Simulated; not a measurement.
Relaxed sheet of VS₂, cell area A = 8.541 Å²:

```yaml
crystal:
  lattice:
    - [3.14038, 0.00000, 0.00000]
    - [-1.57019, 2.71965, 0.00000]
    - [0.00000, 0.00000, 31.86702]
  periodic: [true, true, false]
  atoms:
    - { symbol: S, position: [0.66667, 0.33333, 0.45366] }
    - { symbol: V, position: [0.00000, 0.00000, 0.50000] }
    - { symbol: S, position: [0.33333, 0.66667, 0.54634] }
```

All numbers below come from DFT PBE+D3(BJ), scalar-relativistic, plane waves, PAW. Settings: cutoff 420 eV, Γ-centred mesh 15×15×1 on the computed 3-atom cell, Gaussian smearing of 0.10 eV; no spin polarisation. No periodic images along c.

Under strain along x with y held, atoms relaxed, stress positive in compression; ΔE is the free energy at this smearing, of which the stress is the derivative:

```csv
strain (%),σxx (N/m),σyy (N/m),ΔE (meV/cell),thickness (Å)
-2,2.021,0.266,10.60,2.978
+2,-1.849,-0.257,9.98,2.930
```

Q: Which in-plane elastic constants follow from the stresses?

A: Central differences over Δε = 0.04 give C11 = 96.8 N/m from the stress along the strain and C12 = 13.1 N/m from the stress across it. The sheet is hexagonal, so C22 = C11: Poisson's ratio is C12/C11 = 0.14, Young's modulus (C11² − C12²)/C11 = 95 N/m and the shear modulus (C11 − C12)/2 = 41.8 N/m.

Q: Do the energies agree?

A: The second difference [ΔE(−ε) + ΔE(+ε)]/(A·ε²) = (10.60 + 9.98) meV/(8.541 Å² × 0.0004) × 16.02 N/m per eV/Å² = 96.5 N/m should equal C11 = 96.8 N/m; they differ by 0.3 %, so the two routes agree. The stress in compression and in tension differ in size because of the third-order constants.

Q: The unstrained thickness between the outer atoms is 2.953 Å. How does it respond?

A: d ln t/dε = (2.930 − 2.978)/(2.953 × 0.04) = -0.41: the sheet thins as it is stretched, as its bonds turn towards the plane.

Spin polarisation was left out, and a magnetic state may lie lower.

Wall-clock times with 3 atoms in the input, where recorded: PBE+D3(BJ) relaxation (3 runs), 26 to 37 s each on 2 threads; PBE+D3(BJ) cell relaxation (2 runs), 23 to 42 s each on 1 to 2 threads. They ran on Arm Neoverse V2 (where recorded). Launch command of the longest: `dft run input.yaml --threads 1 --pin off --max-ram 2560MiB --backend cpu --events-out ev --progress --plain --runs-dir out`. Each time covers all that its run computed. Some hosts were shared with other jobs. The program was a development build.
